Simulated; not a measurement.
# Equation of state of ZrCl

```
CELL_PARAMETERS angstrom
1.70500 0.98438 8.88667
-1.70500 0.98438 8.88667
0.00000 -1.96876 8.88667
ATOMIC_POSITIONS crystal
Zr 0.12760 0.12760 0.12760
Zr 0.87240 0.87240 0.87240
Cl 0.37080 0.37080 0.37080
Cl 0.62920 0.62920 0.62920
```

The geometry is COD entry 1530903, unchecked; take it as a test cell.

Levels of theory: DFT, LDA, all-electron LAPW, scalar-relativistic; DFT, LDA, PAW with the program's default frozen-core files, scalar-relativistic.

For LAPW: a Γ-centred 9×9×9 k mesh, Fermi–Dirac smearing of 0.02 eV, basis error target 0.5 meV/atom, no spin polarisation. PAW takes a cutoff of 420 eV at this cell (files made with PBE, cores remade for this functional). The runs share mesh, smearing and spin set-up. Plane-wave (PAW) pressures include the program's estimate of the Pulay term.

The cell above is scaled evenly, with fractional coordinates and shape held.

```csv
V/V(cell),V (Å³/atom),"P, LAPW (GPa)","P, PAW (GPa)","free energy over the lowest listed, PAW (meV/atom)"
0.9400,21.030,-1.02,-1.04,0.0
0.9600,21.478,-2.72,-2.74,5.3
0.9800,21.925,-4.26,-4.28,15.2
0.9900,22.149,-4.97,-4.99,21.6
1.0000,22.373,-5.64,-5.66,29.1
1.0100,22.596,-6.28,-6.30,37.4
1.0200,22.820,-6.89,-6.90,46.6
1.0400,23.268,-8.00,-8.02,67.5
1.0600,23.715,-9.00,-9.02,91.3
```

Timing: 18 timed runs behind this (inputs of 4 atoms) took 3.1 s to 1.9 min of wall time each (median 25 s), on one thread of AMD EPYC 9R45 (Zen 5) or Arm Neoverse V1. Launch command: `dft run input.yaml --threads 1 --pin off --max-ram 4096MiB --backend cpu --events-out ev --progress --plain --runs-dir out`. The hosts were shared, and the program was a development build.
